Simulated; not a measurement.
# Ge under changes of volume

One of the cells (19.014 Å³/atom); the others are scaled copies at fixed shape and fractional positions:

```
CELL_PARAMETERS angstrom
-2.49590 2.65086 1.43695
2.49590 -2.65086 1.43695
2.49590 2.65086 -1.43695
ATOMIC_POSITIONS crystal
Ge 0.31406 0.06406 0.25000
Ge 0.68594 0.93594 0.75000
```

This isn't the form of Ge at room conditions, which is diamond.

* Program: an electronic-structure code
* Functional: r2SCAN
* Potentials or basis: all-electron LAPW, scalar-relativistic
* Cutoff: 252 eV (chosen from the basis error)
* Basis error allowed: 0.001 eV/atom
* k mesh: 11 × 11 × 11
* Occupations: fermi-dirac, width 0.05 eV
* Spin: no spin polarisation

| volume (Å³/atom) | energy over the lowest point (meV/atom) | pressure (GPa) | largest force (eV/Å) |
| --- | --- | --- | --- |
| 17.874 | 8.94 | 3.7 | 0.081 |
| 18.254 | 2.32 | 1.8 | 0.087 |
| 18.634 | 0.00 | 0.1 | 0.091 |
| 19.014 | ? | ? | ? |
| 19.395 | 6.49 | -2.7 | 0.099 |
| 19.775 | 14.50 | -3.9 | 0.101 |
| 20.155 | 25.14 | -5.0 | 0.103 |

Task: What does the run at 19.014 Å³/atom give?

Result: Energy over the lowest point 1.52 meV/atom; pressure -1.4 GPa; largest force 0.095 eV/Å.

Worked out: A Birch-Murnaghan fit of order 3 (a polynomial in V^(-2/3)) to the other rows has its minimum at 18.66 Å³/atom with B0 = V·E''(V) = 79 GPa and B' = 4.9 at fixed shape and positions, which overstates the stiffness. It gives 1.54 meV/atom at 19.014 Å³/atom, against the run's 1.52, and -dE/dV = -1.4 GPa, against -1.4.

Energies are extrapolated to zero smearing.

Cost: 7 timed runs behind this (r2SCAN single point; inputs of 2 atoms) took 23 to 27 s of wall time each (median 24 s), on one thread of Intel Xeon 6975P-C (Granite Rapids). Launch command: `dft run input.yaml --threads 1 --pin off --max-ram 3072MiB --backend cpu --events-out ev --progress --plain --runs-dir out`. The hosts were shared, and the program was a development build.
